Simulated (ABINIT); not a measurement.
# HfS2: single point with PBEsol

HfS2:

```xyz
3
Lattice="3.6397 0.0000 0.0000 -1.8198 3.1520 0.0000 0.0000 0.0000 6.0556" Properties=species:S:1:pos:R:3 pbc="T T T"
Hf    0.0000    0.0000    0.0000
S     0.0000    2.1014    1.4294
S     1.8198    1.0507    4.6262
```

The cell is a database's computed one.

```json
{"Program": "ABINIT 10.8.3 (patched build)", "Task": "single point", "Functional": "PBEsol", "Potentials or basis": "JTH PAW PBE v2.0", "Cutoff": "544 eV", "k mesh": "3 × 3 × 2", "Occupations": "fermi-dirac, width 0.05 eV", "Spin": "no spin polarisation", "Fine-grid cutoff": "1088.46 eV", "Exchange and correlation inside the PAW spheres": "full angular mesh (pawxcdev 0, this build's default; the released program takes 1)"}
```

```json
{
  "Pressure": "-0.9 GPa",
  "Largest force": "0.189 eV/Å",
  "Band gap on the k mesh": "1.26 eV, indirect (least direct gap 1.91 eV)",
  "Valence electrons inside the program's atomic spheres": "Hf 9.40; S 3.60"
}
```

Forces in eV/Å, atoms in the order of the input:
```
Hf   0.000  0.000  0.000
S    0.000  0.000 -0.189
S    0.000  0.000  0.189
```

Stress tensor (GPa, compression positive):
```
-0.64  0.00  0.00
 0.00 -0.64  0.00
 0.00  0.00 -1.41
```

Levels at points of the mesh, in eV from the valence-band top:
```tsv
k point	band 10	band 11	band 12	band 13	band 14	band 15
(0.00, 0.00, 0.00)	-0.04	0.00	0.00	1.91	1.91	2.57
(0.00, 0.00, 0.50)	-1.63	-0.09	-0.09	1.88	1.88	2.83
```

Run time: 14 s on 1 thread of Arm Neoverse V2, with other jobs on the host, peak memory 0.11 GiB.

Caveat: the k mesh is coarse (spacing up to 0.66 Å⁻¹), so the values aren't converged; the PAW data sets were made with another functional, which shifts forces and pressure a little; spin-orbit coupling is left out, which moves the levels of the heavy elements; an odd mesh through Γ misses points on the zone boundary, where band edges often lie; this functional lacks dispersion, which binds the layers, so the pressure and a relaxed spacing across them are unreliable. Expect the measured gap to be larger: semilocal functionals such as PBEsol lack the derivative discontinuity.
